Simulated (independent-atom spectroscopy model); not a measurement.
Peak areas are calculated for a homogeneous solid (computed cross sections, dipole angular factors, TPP-2M paths, tabulated binding energies of the elements, no chemical shifts). The TPP-2M gap parameter is set to 0, which shortens the paths if the solid is an insulator. At this photon energy non-dipole terms are ignored and TPP-2M is extrapolated. Listed are full shells bound by more than 14 eV, with kinetic energy above 150 eV and area above 1 % of the strongest (a doublet is listed only if both partners pass the cuts on binding and kinetic energy, and then whole if its stronger partner passes 1 %); Auger lines and the 2s levels of N, O and F are left out, and shallow levels are bands in real solids. Conditions: photon energy 9251.7 eV, 54.7° between source and analyser; density 12.512 g/cm³.

Q: Every element of the compound shows at least one peak. Which elements are present, and in what ratio?

```
binding energy (eV)  relative intensity
               26.7                 2.6
               33.6                 1.7
               57.2                 5.2
               57.3                 2.0
               74.2                 3.2
               83.9                 1.8
               87.6                 1.5
              107.2                 3.3
              120.8                 2.4
              124.9                 1.3
              180.1                 4.4
              196.3                 9.9
              206.1                 7.5
              335.1                19.0
              353.2                14.6
              359.2                19.8
              412.4                11.9
              506.8                11.6
              546.3                29.5
              642.7                17.3
              762.1                15.1
             1217.0                15.9
             1248.1                 8.8
             1414.6                25.8
             1589.0                44.8
             1639.0                33.6
             2024.0                76.6
             2206.0                77.2
             2264.0                43.7
             2291.0                58.5
             2491.0                36.9
             2743.0               100.0
             3148.0                54.4
             3425.0                40.3
```

In this model the signal per atom, relative to the largest, is 0.766 for the peak at 2024.0, 1.00 for the peak at 2743.0, 0.258 for the peak at 1414.6.

A: LuGeAu. Assignments: 26.7 Lu 5p3/2, 33.6 Lu 5p1/2, 57.2 Au 5p3/2, 57.3 Lu 5s, 74.2 Au 5p1/2, 83.9 Au 4f7/2, 87.6 Au 4f5/2, 107.2 Au 5s, 120.8 Ge 3p3/2, 124.9 Ge 3p1/2, 180.1 Ge 3s, 196.3 Lu 4d5/2, 206.1 Lu 4d3/2, 335.1 Au 4d5/2, 353.2 Au 4d3/2, 359.2 Lu 4p3/2, 412.4 Lu 4p1/2, 506.8 Lu 4s, 546.3 Au 4p3/2, 642.7 Au 4p1/2, 762.1 Au 4s, 1217.0 Ge 2p3/2, 1248.1 Ge 2p1/2, 1414.6 Ge 2s, 1589.0 Lu 3d5/2, 1639.0 Lu 3d3/2, 2024.0 Lu 3p3/2, 2206.0 Au 3d5/2, 2264.0 Lu 3p1/2, 2291.0 Au 3d3/2, 2491.0 Lu 3s, 2743.0 Au 3p3/2, 3148.0 Au 3p1/2, 3425.0 Au 3s. Intensity over signal per atom gives Lu 76.6/0.766 ≈ 100, Au 100.0/1.00 ≈ 100, Ge 25.8/0.258 ≈ 100, in the ratio 1 : 1 : 1.
